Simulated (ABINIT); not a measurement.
Input of an ABINIT 10.8.3 (patched build) run:

File run.abi:

```
# Datasets: one volume each
ndtset 7
getwfk -1
scalecart1 3*0.9795861087
scalecart2 3*0.9864848297
scalecart3 3*0.9932883884
scalecart4 3*1.0000000000
scalecart5 3*1.0066227096
scalecart6 3*1.0131594038
scalecart7 3*1.0196128224

# Pseudopotentials
pp_dirpath "./"
pseudos "Hg.GGA_PBE-JTH.xml, S.GGA_PBE-JTH.xml"

# Structure
acell 7.4582533622 7.4582533622 7.4582533622
rprim
     0.0000000000     0.7071067812     0.7071067812
     0.7071067812     0.0000000000     0.7071067812
     0.7071067812     0.7071067812     0.0000000000
ntypat 2
znucl 80 16
natom 2
typat 1 2
xred
     0.0000000000     0.0000000000     0.0000000000
     0.5000000000     0.5000000000     0.5000000000

# Plane-wave basis
ecut 544.227725 eV
pawecutdg 40.0

# k points
kptopt 1
ngkpt 8 8 8
nshiftk 1
shiftk 0.0 0.0 0.0

# Exchange and correlation
ixc 14
vdw_xc 7

# Bands and occupations
nband 13
occopt 3
tsmear 0.05 eV

# SCF cycle
nstep 100
tolvrs 1.0e-9

# Output
iomode 3
prtwf 1
prtden 0
prteig 0
prtebands 0
enunit 1
```

Potentials or basis: JTH PAW PBE v2.0.

Run with:

```console
$ abinit run.abi > log 2>&1
```

(1) Predict the bulk modulus.

(2) What does it give for the equilibrium volume?

Results:

(1) 78 GPa (rough).

(2) 20.41 Å³/atom (rough: see the caveat).

Caveat: pressures at fixed basis lie under the slope of the energies; the minimum lies near or beyond the end of the volumes run; the PAW data sets were made with another functional, which shifts forces and pressure a little.

The revPBE+D3(BJ) equation of state behind this (2 atoms in its input) took 2.2 min (wall time) on one thread of Arm Neoverse V1. The host was shared with other jobs.
